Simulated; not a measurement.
## Band structure of ThGa₂

```
Th Ga
1.0
    -2.11850    2.11850    7.33500
     2.11850   -2.11850    7.33500
     2.11850    2.11850   -7.33500
Th Ga
2 4
Direct
  0.00000 0.00000 0.00000
  0.75000 0.25000 0.50000
  0.41300 0.41300 0.00000
  0.16300 0.66300 0.50000
  0.33700 0.83700 0.50000
  0.58700 0.58700 0.00000
```

Atoms are numbered in the order listed.

The cell is COD entry 1523840, as deposited and not checked against the literature; nothing was relaxed.

No spin–orbit coupling, which matters for the heavy atoms here.

Computed with an electronic-structure code, DFT, PBE, all-electron LAPW, scalar-relativistic.

Settings: a Γ-centred 7×7×9 k mesh, Fermi–Dirac smearing of 0.03 eV, basis error target 1 meV/atom, no spin polarisation; this mesh doesn't keep the crystal's whole symmetry, which leaves small spurious terms.

Points in fractions of the reciprocal vectors of this cell: Γ (0, 0, 0), X (0, 0, 0.5), P (0.25, 0.25, 0.25), N (0, 0.5, 0), M (0.5, 0.5, -0.5), S (0.271, 0.729, -0.271), S0 (-0.271, 0.271, 0.271). The path joins them by straight lines in the order Γ–X–P–N–Γ–M–S–S0–Γ; legs that retrace an earlier one aren't tabulated. Energies are in eV from the Fermi level.

Metal or insulator at this level of theory?

No gap opens: metallic or semimetallic.

Tabulate bands 84 to 89, counted from the lowest band of the run, along the path.


```json
{"k (1/Å)": "0.00", "point": "Γ", "band 84": "-1.14", "band 85": "-1.14", "band 86": "-0.77", "band 87": "0.02", "band 88": "0.36", "band 89": "0.71"}
{"k (1/Å)": "0.26", "point": "", "band 84": "-0.99", "band 85": "-0.51", "band 86": "-0.36", "band 87": "0.16", "band 88": "0.34", "band 89": "0.59"}
{"k (1/Å)": "0.52", "point": "", "band 84": "-0.87", "band 85": "-0.78", "band 86": "-0.29", "band 87": "0.27", "band 88": "0.47", "band 89": "0.62"}
{"k (1/Å)": "0.79", "point": "", "band 84": "-1.26", "band 85": "-1.04", "band 86": "-0.75", "band 87": "0.70", "band 88": "1.20", "band 89": "1.23"}
{"k (1/Å)": "1.05", "point": "X", "band 84": "-1.97", "band 85": "-0.99", "band 86": "-0.99", "band 87": "1.12", "band 88": "1.12", "band 89": "1.54"}
{"k (1/Å)": "1.10", "point": "", "band 84": "-2.00", "band 85": "-0.98", "band 86": "-0.98", "band 87": "1.12", "band 88": "1.12", "band 89": "1.55"}
{"k (1/Å)": "1.16", "point": "", "band 84": "-2.07", "band 85": "-0.94", "band 86": "-0.94", "band 87": "1.12", "band 88": "1.12", "band 89": "1.58"}
{"k (1/Å)": "1.21", "point": "", "band 84": "-2.16", "band 85": "-0.91", "band 86": "-0.91", "band 87": "1.11", "band 88": "1.11", "band 89": "1.60"}
{"k (1/Å)": "1.26", "point": "P", "band 84": "-2.20", "band 85": "-0.90", "band 86": "-0.90", "band 87": "1.11", "band 88": "1.11", "band 89": "1.62"}
{"k (1/Å)": "1.45", "point": "", "band 84": "-1.59", "band 85": "-1.04", "band 86": "-0.93", "band 87": "0.88", "band 88": "1.02", "band 89": "1.50"}
{"k (1/Å)": "1.63", "point": "", "band 84": "-1.23", "band 85": "-1.13", "band 86": "-1.09", "band 87": "0.51", "band 88": "1.07", "band 89": "1.37"}
{"k (1/Å)": "1.82", "point": "", "band 84": "-1.06", "band 85": "-0.93", "band 86": "-0.83", "band 87": "0.14", "band 88": "1.09", "band 89": "1.10"}
{"k (1/Å)": "2.00", "point": "N", "band 84": "-0.89", "band 85": "-0.66", "band 86": "-0.57", "band 87": "0.05", "band 88": "0.67", "band 89": "1.01"}
{"k (1/Å)": "2.20", "point": "", "band 84": "-0.99", "band 85": "-0.76", "band 86": "-0.43", "band 87": "0.28", "band 88": "0.52", "band 89": "0.86"}
{"k (1/Å)": "2.39", "point": "", "band 84": "-1.11", "band 85": "-0.89", "band 86": "-0.38", "band 87": "0.30", "band 88": "0.72", "band 89": "0.73"}
{"k (1/Å)": "2.58", "point": "", "band 84": "-1.15", "band 85": "-1.13", "band 86": "-0.64", "band 87": "0.34", "band 88": "0.54", "band 89": "0.88"}
{"k (1/Å)": "2.78", "point": "Γ", "band 84": "-1.14", "band 85": "-1.14", "band 86": "-0.77", "band 87": "0.02", "band 88": "0.36", "band 89": "0.71"}
{"k (1/Å)": "2.88", "point": "", "band 84": "-1.14", "band 85": "-1.14", "band 86": "-0.95", "band 87": "0.25", "band 88": "0.30", "band 89": "1.00"}
{"k (1/Å)": "2.99", "point": "", "band 84": "-1.24", "band 85": "-1.12", "band 86": "-1.12", "band 87": "0.48", "band 88": "0.64", "band 89": "1.14"}
{"k (1/Å)": "3.10", "point": "", "band 84": "-1.47", "band 85": "-1.10", "band 86": "-1.10", "band 87": "0.79", "band 88": "0.94", "band 89": "1.06"}
{"k (1/Å)": "3.20", "point": "M", "band 84": "-1.59", "band 85": "-1.09", "band 86": "-1.09", "band 87": "1.00", "band 88": "1.00", "band 89": "1.03"}
{"k (1/Å)": "3.37", "point": "", "band 84": "-1.46", "band 85": "-1.20", "band 86": "-0.56", "band 87": "0.63", "band 88": "0.78", "band 89": "0.99"}
{"k (1/Å)": "3.54", "point": "", "band 84": "-1.28", "band 85": "-1.18", "band 86": "0.09", "band 87": "0.15", "band 88": "0.22", "band 89": "0.84"}
{"k (1/Å)": "3.71", "point": "", "band 84": "-1.40", "band 85": "-0.80", "band 86": "-0.34", "band 87": "0.18", "band 88": "0.78", "band 89": "0.80"}
{"k (1/Å)": "3.88", "point": "S", "band 84": "-1.34", "band 85": "-0.75", "band 86": "-0.26", "band 87": "0.31", "band 88": "0.46", "band 89": "0.95"}
{"k (1/Å)": "4.00", "point": "", "band 84": "-1.08", "band 85": "-0.84", "band 86": "-0.08", "band 87": "-0.07", "band 88": "0.61", "band 89": "0.98"}
{"k (1/Å)": "4.11", "point": "", "band 84": "-0.89", "band 85": "-0.66", "band 86": "-0.57", "band 87": "0.05", "band 88": "0.67", "band 89": "1.01"}
{"k (1/Å)": "4.22", "point": "", "band 84": "-1.08", "band 85": "-0.84", "band 86": "-0.08", "band 87": "-0.07", "band 88": "0.61", "band 89": "0.98"}
{"k (1/Å)": "4.33", "point": "S0", "band 84": "-1.34", "band 85": "-0.75", "band 86": "-0.26", "band 87": "0.31", "band 88": "0.46", "band 89": "0.95"}
{"k (1/Å)": "4.53", "point": "", "band 84": "-1.18", "band 85": "-1.00", "band 86": "-0.12", "band 87": "0.42", "band 88": "0.47", "band 89": "0.58"}
{"k (1/Å)": "4.73", "point": "", "band 84": "-0.99", "band 85": "-0.75", "band 86": "-0.51", "band 87": "-0.01", "band 88": "0.64", "band 89": "0.85"}
{"k (1/Å)": "4.93", "point": "", "band 84": "-1.14", "band 85": "-1.13", "band 86": "-0.63", "band 87": "0.26", "band 88": "0.55", "band 89": "0.87"}
{"k (1/Å)": "5.13", "point": "Γ", "band 84": "-1.14", "band 85": "-1.14", "band 86": "-0.77", "band 87": "0.02", "band 88": "0.36", "band 89": "0.71"}
```

Cost: the run behind this (6 atoms in its input) took 4.2 min (wall time) on 2 threads (processor not recorded). The program was a development build.
